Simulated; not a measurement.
# ThPd2B2C (ThB2Pd2C-type): how the settings move a calculation

How sensitive is a calculation of ThPd2B2C (ThB2Pd2C-type) to its settings? A reference run comes first, then three runs with altered input.

Computed with an electronic-structure code (reference: DFT PBE, scalar-relativistic, plane waves, PAW, unless a step's input says otherwise).

8 further runs of the same task are left out: 1 for a known fault of the program, 1 that didn't finish, 6 set aside as unsound or not needed.

### Step 1. Starting point

The structure is tetragonal, space group I4/mmm (No. 139). The conventional cell has a = 3.848 Å, b = 3.848 Å, c = 10.783 Å, α = 90.00°, β = 90.00°, γ = 90.00°. B (site symmetry 4mm) has 1 C at 1.49 Å as nearest neighbours. Around C (site symmetry 4/mmm) lie 2 B at 1.49 Å. Pd (site symmetry -4m2) has 4 B at 2.27 Å as nearest neighbours. Around Th (site symmetry 4/mmm) lie 4 C at 2.72 Å and 8 B at 3.10 Å.

As a file:

```cif
data_structure
_symmetry_space_group_name_H-M 'P 1'
_symmetry_Int_Tables_number 1
_cell_length_a 6.0391
_cell_length_b 6.0391
_cell_length_c 6.0391
_cell_angle_alpha 142.847
_cell_angle_beta 142.847
_cell_angle_gamma 53.556
_cell_volume 79.82
loop_
_atom_site_label
_atom_site_type_symbol
_atom_site_fract_x
_atom_site_fract_y
_atom_site_fract_z
_atom_site_occupancy
B1 B 0.13795 0.13795 0.00000 1
B2 B 0.86205 0.86205 0.00000 1
C1 C 0.00000 0.00000 0.00000 1
Pd1 Pd 0.75000 0.25000 0.50000 1
Pd2 Pd 0.25000 0.75000 0.50000 1
Th1 Th 0.50000 0.50000 0.00000 1
```

### Step 2. The reference run

Contents of input.yaml:

```yaml
crystal:
  lattice:
    - [-1.9239056344, 1.9239056344, 5.3914786818]
    - [1.9239056344, -1.9239056344, 5.3914786818]
    - [1.9239056344, 1.9239056344, -5.3914786818]
  atoms:
    - { symbol: B, position: [0.1379517696, 0.1379517696, 0.0] }
    - { symbol: B, position: [0.8620482304, 0.8620482304, 0.0] }
    - { symbol: C, position: [0.0, 0.0, 0.0] }
    - { symbol: Pd, position: [0.75, 0.25, 0.5] }
    - { symbol: Pd, position: [0.25, 0.75, 0.5] }
    - { symbol: Th, position: [0.5, 0.5, 0.0] }
basis:
  ecutwfc: 420
  ecutrho_ratio: 4
kpoints:
  mp_grid: { grid: [8, 8, 8] }
hamiltonian:
  xc: pbe
scf:
  occupations: { method: gaussian, width: 0.05 }
output:
  forces: true
  stress: true
  eigenvalues: true
relax:
  f_tol: 0.01
  max_steps: 40
  cell: { stress_tol: 0.1, fix: [volume] }
```

On the command line:

```console
$ dft run input.yaml --threads 8 --pin off --max-ram 12288MiB --backend cpu --events-out ev --progress --plain --runs-dir out
```

Excerpt of the output:

```text
[...]
Basis set: ecut = 420 eV, 1567 PW (Γ), FFT grids on a1+a3, a2+a3, a3, exchange–correlation on 54×54×90 points (8 copies of the dense FFT grid, shifted against one another)
[...]
k-points: 59 of 512
[...]
SCF iter   1: F=—  HF=-27745.175177 eV  |F-HF|=—  |Δ(HF+E_count)|=         —  Δρ=4.14e-3  dr2=1.20e-2  ethr=1.77e-3  ⟨swp⟩=5.5  Hψ=7714  notcnv=0
preconditioner: auto → Kerker (q_TF=auto, 2.587 Å⁻¹)  [metal: Δε(μ)=0.014 eV  Ē_g=8.253 eV  σ=0.050 eV  W_gap=0.16  n_scr=32 (ndim 8)  ℏωp=26.3 eV  f_vac=0.000  D(μ)=4.89/eV (n_scr^D=44)]
SCF iter   2: F=—  HF=-27745.175587 eV  |F-HF|=—  |Δ(HF+E_count)|=   4.10e-4  Δρ=2.22e-3  dr2=2.63e-3  ethr=2.07e-5  ⟨swp⟩=2.1  Hψ=3505  notcnv=0  defer=29
[...]
relax step   1: F+E_penalty+E_count = -27745.17588728 eV  Δ(F+E_penalty+E_count) = +0.000e0 eV  max|allowed force component| = 2.573e-2 eV/Å  Δτ_max = 0.0000 Å  P = +0.025 GPa  Ω = 79.824 Å³  fix = [volume]  reactions: volume +0.025 GPa  (7 SCF iters, dr2 thre
[...]
relax step   2: F+E_penalty+E_count = -27745.17590478 eV  Δ(F+E_penalty+E_count) = -1.750e-5 eV  max|allowed force component| = 1.343e-2 eV/Å  Δτ_max = 0.0004 Å  P = +0.012 GPa  Ω = 79.824 Å³  energy of the carried Pulay correction = +2.499e-17 eV  fix = [volu
[...]
relax step   3: F+E_penalty+E_count = -27745.17591123 eV  Δ(F+E_penalty+E_count) = -6.447e-6 eV  max|allowed force component| = 1.461e-4 eV/Å  Δτ_max = 0.0005 Å  P = -0.001 GPa  Ω = 79.824 Å³  energy of the carried Pulay correction = -1.250e-17 eV  fix = [volu
[...]
SCF iter   3: F=—  HF=-27745.175911 eV  |F-HF|=—  |Δ(HF+E_count)|=  4.37e-11  Δρ=5.52e-7  dr2=2.68e-10  ethr=1.40e-12  ⟨swp⟩=2.1  Hψ=2845  notcnv=0
SCF iter   4: F=-27745.175911 eV  HF=-27745.175911 eV  |F-HF|=3.27e-11  |Δ(HF+E_count)|=  1.09e-11  Δρ=2.39e-7  dr2=4.23e-11  ethr=1.00e-12  ⟨swp⟩=6.2  Hψ=7856  notcnv=0
[...]
relax step   4: F+E_penalty+E_count = -27745.17591123 eV  Δ(F+E_penalty+E_count) = -2.328e-10 eV  max|allowed force component| = 1.572e-4 eV/Å  Δτ_max = 0.0000 Å  P = -0.001 GPa  Ω = 79.824 Å³  fix = [volume]  reactions: volume -0.001 GPa  stress off target by
[...]
SCF converged after 4 iterations
Free energy (F): -27745.175911 eV
[...]
E sigma→0 (E₀):  -27745.172774 eV
[...]
Fermi energy:    16.846038 eV
[...]
  P = ⅓ Tr σ = -0.0007 GPa (-0.007 kbar)
[...]
--- Relaxed structure (3 steps of the walk, 3 accepted, 1 SCFs on fresh bases) ---
[...]
```

It took 6.1 s on 8 threads of Arm Neoverse V1, shared host; peak memory 0.61 GiB.

### Step 3. Changing settings: hubbard.sites [{species: Th, l: f, u_eff: 4.0}], hubbard.double_counting amf

Contents of input.yaml:

```yaml
crystal:
  lattice:
    - [-1.923869133886, 1.923869133886, 5.391683262874]
    - [1.923869133886, -1.923869133886, 5.391683262874]
    - [1.923869133886, 1.923869133886, -5.391683262874]
  atoms:
    - { symbol: B, position: [0.1380339402733, 0.1380339402733, -2.214432801291e-35] }
    - { symbol: B, position: [0.8619660597267, 0.8619660597267, 1.187107212992e-35] }
    - { symbol: C, position: [2.513693915144e-21, 2.513693915144e-21, 1.238280701023e-36] }
    - { symbol: Pd, position: [0.75, 0.25, 0.5] }
    - { symbol: Pd, position: [0.25, 0.75, 0.5] }
    - { symbol: Th, position: [0.5, 0.5, -1.383717918289e-35] }
basis:
  ecutwfc: 420
  ecutrho_ratio: 4
kpoints:
  mp_grid: { grid: [8, 8, 8] }
hamiltonian:
  xc: pbe
  hubbard: { sites: [{ species: Th, l: f, u_eff: 4.0 }], double_counting: amf }
scf:
  occupations: { method: gaussian, width: 0.05 }
output:
  forces: true
  stress: true
```

On the command line:

```console
$ dft run input.yaml --threads 8 --pin off --max-ram 12288MiB --backend cpu --events-out ev --progress --plain --runs-dir out
```

The program printed, shortened:

```text
Warning: RAYON_NUM_THREADS=8 ignored (pool sized by the plan → 8); use --threads N
[...]
B: projections on atomic orbitals take those of the free atom [He] 2s2 2p1, of charge +0.00 (hamiltonian.pseudopotentials.projection_atoms); the dataset's partial waves leave at most 3.0e-9 of an orbital's norm unspanned inside its sphere
C: projections on atomic orbitals take those of the free atom [He] 2s2 2p2, of charge +0.00 (hamiltonian.pseudopotentials.projection_atoms); the dataset's partial waves leave at most 3.7e-9 of an orbital's norm unspanned inside its sphere
Pd: projections on atomic orbitals take those of the free atom [Ar 3d10] 4s2 4p6 4d10, of charge +0.00 (hamiltonian.pseudopotentials.projection_atoms); the dataset's partial waves leave at most 1.0e-5 of an orbital's norm unspanned inside its sphere
Th: projections on atomic orbitals take those of the free atom [Xe 4f14 5d10] 5f0 6s2 6p6 6d2 7s2, of charge +0.00 (hamiltonian.pseudopotentials.projection_atoms); the dataset's partial waves leave at most 9.8e-5 of an orbital's norm unspanned inside its sphere
[...]
Pseudopotentials: kind: paw
Pseudopotential: B, paw, valence charge 3, recommended cutoff 420 eV (normal), B.paw
Pseudopotential: C, paw, valence charge 4, recommended cutoff 420 eV (normal), C.paw
Pseudopotential: Pd, paw, valence charge 18, recommended cutoff 420 eV (normal), Pd.paw
Pseudopotential: Th, paw, valence charge 12, recommended cutoff 420 eV (normal), Th.paw
Functional definition: PBE
[...]
Crystal: 6 atoms, lattice volume = 79.824 Å³
Basis set: ecut = 420 eV, 1567 PW (Γ), FFT grids on a1+a3, a2+a3, a3, exchange–correlation on 54×54×90 points (8 copies of the dense FFT grid, shifted against one another)
Bands: 35, of which v1, the nominal top of the filled ones, is band 29 counted from 1 (28 counted from 0)
Symmetry: 16 space group operations
Space group: I4/mmm (ITA 139), of the structure as read, at distance tolerance 4.3e-5 Å
k-points: 59 of 512
[...]
SCF iter   1: F=—  HF=-27780.805976 eV  |F-HF|=—  |Δ(HF+E_count)|=         —  Δρ=5.91e-1  dr2=7.34e2  ethr=3.10e-3  ⟨swp⟩=4.9  Hψ=7254  notcnv=0
[...]
SCF iter  12: F=-27745.186232 eV  HF=-27745.186232 eV  |F-HF|=1.65e-8  |Δ(HF+E_count)|=   1.86e-7  Δρ=5.64e-6  dr2=3.33e-8  ethr=1.72e-10  ⟨swp⟩=12.1  Hψ=12767  notcnv=0
[...]
SCF converged after 12 iterations
Free energy (F): -27745.186232 eV
[...]
E sigma→0 (E₀):  -27745.183099 eV
Entropy (-TS):   -0.006267 eV (-1.045 meV/atom)
Fermi energy:    16.844594 eV
[...]
DFT+U double counting: amf (around mean field; hamiltonian.hubbard.double_counting)
--- Forces (eV/Å), atoms counted from 1 ---
  atom   1  B      0.00000000     0.00000000     0.00967299
  atom   2  B      0.00000000    -0.00000000    -0.00967299
  atom   3  C     -0.00000000     0.00000000    -0.00000000
  atom   4  Pd     0.00000000    -0.00000000     0.00000000
  atom   5  Pd     0.00000000    -0.00000000     0.00000000
  atom   6  Th    -0.00000000     0.00000000    -0.00000000
[...]
--- Stress (GPa, compression-positive) ---
       -0.043029       0.000000       0.000000
        0.000000      -0.043029       0.000000
       -0.000000       0.000000       0.002217
  P = ⅓ Tr σ = -0.0279 GPa (-0.279 kbar)
Occupation matrices written to <dir>
```

Wall time 3.4 s (8 threads of Arm Neoverse V1, shared host); peak memory 0.73 GiB.

Changing the Hubbard U moves the energy by -1.7 meV/atom. The U term adds an energy of its own, so the shift says nothing about which run is better.

### Step 4. Changing settings: occupations.method tetrahedron, scf.algorithm density_mixing, width left out

Contents of input.yaml:

```yaml
crystal:
  lattice:
    - [-1.923869133886, 1.923869133886, 5.391683262874]
    - [1.923869133886, -1.923869133886, 5.391683262874]
    - [1.923869133886, 1.923869133886, -5.391683262874]
  atoms:
    - { symbol: B, position: [0.1380339402733, 0.1380339402733, -2.214432801291e-35] }
    - { symbol: B, position: [0.8619660597267, 0.8619660597267, 1.187107212992e-35] }
    - { symbol: C, position: [2.513693915144e-21, 2.513693915144e-21, 1.238280701023e-36] }
    - { symbol: Pd, position: [0.75, 0.25, 0.5] }
    - { symbol: Pd, position: [0.25, 0.75, 0.5] }
    - { symbol: Th, position: [0.5, 0.5, -1.383717918289e-35] }
basis:
  ecutwfc: 420
  ecutrho_ratio: 4
kpoints:
  mp_grid: { grid: [8, 8, 8] }
hamiltonian:
  xc: pbe
scf:
  occupations: { method: tetrahedron }
  algorithm: density_mixing
output:
  forces: true
  stress: true
```

On the command line:

```console
$ dft run input.yaml --threads 8 --pin off --max-ram 12288MiB --backend cpu --events-out ev --progress --plain --runs-dir out
```

The program printed, shortened:

```text
Warning: output.forces, output.stress, relax.cell or npt_langevin: where a Kohn–Sham band that disperses or a degenerate level is filled in part under the method tetrahedron, the forces or the stress that this run publishes need not agree with its energy (scf.occupations.method in the [...]
Warning: RAYON_NUM_THREADS=8 ignored (pool sized by the plan → 8); use --threads N
[...]
[... 6 set-up lines as earlier in the session ...]
[...]
Crystal: 6 atoms, lattice volume = 79.824 Å³
Basis set: ecut = 420 eV, 1567 PW (Γ), FFT grids on a1+a3, a2+a3, a3, exchange–correlation on 54×54×90 points (8 copies of the dense FFT grid, shifted against one another)
[...]
SCF converged after 7 iterations
Stability not checked: this state was not tested for a lower state beside it, because cold or Methfessel-Paxton smearing, or corrected tetrahedra, fill the levels in a way that the test cannot read (fill_not_monotonic; see scf.lower_state_search)
Free energy (F): -27745.179070 eV
[...]
E sigma→0 (E₀):  -27745.179070 eV
Entropy (-TS):   -0.000246 eV (-0.041 meV/atom)
Fermi energy:    16.845783 eV
[...]
--- Forces (eV/Å), atoms counted from 1 ---
  atom   1  B     -0.00000000     0.00000000    -0.05282895
  atom   2  B      0.00000000     0.00000000     0.05282895
  atom   3  C     -0.00000000     0.00000000     0.00000000
  atom   4  Pd     0.00000000     0.00000000     0.00000000
  atom   5  Pd     0.00000000    -0.00000000     0.00000000
  atom   6  Th    -0.00000000    -0.00000000    -0.00000000
[...]
--- Stress (GPa, compression-positive) ---
       -0.144976       0.000000      -0.000000
        0.000000      -0.144976       0.000000
        0.000000       0.000000       0.113503
  P = ⅓ Tr σ = -0.0588 GPa (-0.588 kbar)
--- Band table (eV; the first three rows and the last of 59) ---
[...]
```

It took 1.5 s on 8 threads of Arm Neoverse V1, shared host; peak memory 0.55 GiB.

Changing the smearing and solver moves the energy by -1.0 meV/atom (σ→0 values), and the largest force goes from 0.00 to 0.05 eV/Å.

### Step 5. Changing settings: occupations.method tetrahedron_uncorrected, width left out

Contents of input.yaml:

```yaml
crystal:
  lattice:
    - [-1.923869133886, 1.923869133886, 5.391683262874]
    - [1.923869133886, -1.923869133886, 5.391683262874]
    - [1.923869133886, 1.923869133886, -5.391683262874]
  atoms:
    - { symbol: B, position: [0.1380339402733, 0.1380339402733, -2.214432801291e-35] }
    - { symbol: B, position: [0.8619660597267, 0.8619660597267, 1.187107212992e-35] }
    - { symbol: C, position: [2.513693915144e-21, 2.513693915144e-21, 1.238280701023e-36] }
    - { symbol: Pd, position: [0.75, 0.25, 0.5] }
    - { symbol: Pd, position: [0.25, 0.75, 0.5] }
    - { symbol: Th, position: [0.5, 0.5, -1.383717918289e-35] }
basis:
  ecutwfc: 420
  ecutrho_ratio: 4
kpoints:
  mp_grid: { grid: [8, 8, 8] }
hamiltonian:
  xc: pbe
scf:
  occupations: { method: tetrahedron_uncorrected }
output:
  forces: true
  stress: true
```

On the command line:

```console
$ dft run input.yaml --threads 8 --pin off --max-ram 12288MiB --backend cpu --events-out ev --progress --plain --runs-dir out
```

The program printed, shortened:

```text
Warning: RAYON_NUM_THREADS=8 ignored (pool sized by the plan → 8); use --threads N
[...]
[... 6 set-up lines as earlier in the session ...]
[...]
Crystal: 6 atoms, lattice volume = 79.824 Å³
Basis set: ecut = 420 eV, 1567 PW (Γ), FFT grids on a1+a3, a2+a3, a3, exchange–correlation on 54×54×90 points (8 copies of the dense FFT grid, shifted against one another)
Bands: 35, of which v1, the nominal top of the filled ones, is band 29 counted from 1 (28 counted from 0)
[... 1 set-up line as earlier in the session ...]
[...]
SCF iter   7: F=-27745.113313 eV  HF=-27745.113313 eV  |F-HF|=1.79e-8  |Δ(HF+E_count)|=   1.01e-7  Δρ=4.06e-6  dr2=2.73e-8  ethr=1.72e-10  ⟨swp⟩=5.1  Hψ=8962  notcnv=0
[...]
SCF converged after 7 iterations
Free energy (F): -27745.113313 eV
[...]
E sigma→0 (E₀):  -27745.113313 eV
Entropy (-TS):   -0.000396 eV (-0.066 meV/atom)
Fermi energy:    16.845381 eV
[...]
--- Forces (eV/Å), atoms counted from 1 ---
  atom   1  B      0.00000000     0.00000000    -0.07895150
  atom   2  B     -0.00000000    -0.00000000     0.07895150
  atom   3  C     -0.00000000     0.00000000    -0.00000000
  atom   4  Pd     0.00000000     0.00000000     0.00000000
  atom   5  Pd     0.00000000     0.00000000     0.00000000
  atom   6  Th    -0.00000000    -0.00000000     0.00000000
[...]
--- Stress (GPa, compression-positive) ---
        0.011814       0.000000       0.000000
        0.000000       0.011814       0.000000
        0.000000      -0.000000       0.148226
  P = ⅓ Tr σ = 0.0573 GPa (0.573 kbar)
--- Band table (eV; the first three rows and the last of 59) ---
[...]
```

It took 1.6 s on 8 threads of Arm Neoverse V1, shared host; peak memory 0.55 GiB.

Changing the smearing moves the energy by +9.9 meV/atom (σ→0 values), and the largest force goes from 0.00 to 0.08 eV/Å.

### Step 6. Side by side

```csv
run,ending,energy change,pressure (GPa),gap (eV),force (eV/Å),cycles,time
reference,converged,0,0.0,0.00,0.00,-,6.1 s
"1: hubbard.sites [{species: Th, l: f, u_eff: 4.0}], hubbard.double_counting amf",converged,-1.7 meV/atom (U changed: no physical gain or loss),0.0,0.00,0.01,12,3.4 s
"2: occupations.method tetrahedron, scf.algorithm density_mixing, width left out",converged,-1.0 meV/atom (σ→0),-0.1,0.00,0.05,7,1.5 s
"3: occupations.method tetrahedron_uncorrected, width left out",converged,+9.9 meV/atom (σ→0),0.1,0.00,0.08,7,1.6 s
```

What this shows: Of the converged runs whose energies compare with the reference's, «occupations.method tetrahedron_uncorrected, width left out» moves the energy most (+9.9 meV/atom). A changed U is a change of model: its shifts are not errors of convergence. Of the variants the dearest is «hubbard.sites [{species: Th, l: f, u_eff: 4.0}], hubbard.double_counting amf» (3.4 s), the cheapest «occupations.method tetrahedron, scf.algorithm density_mixing, width left out» (1.5 s), on a shared host.
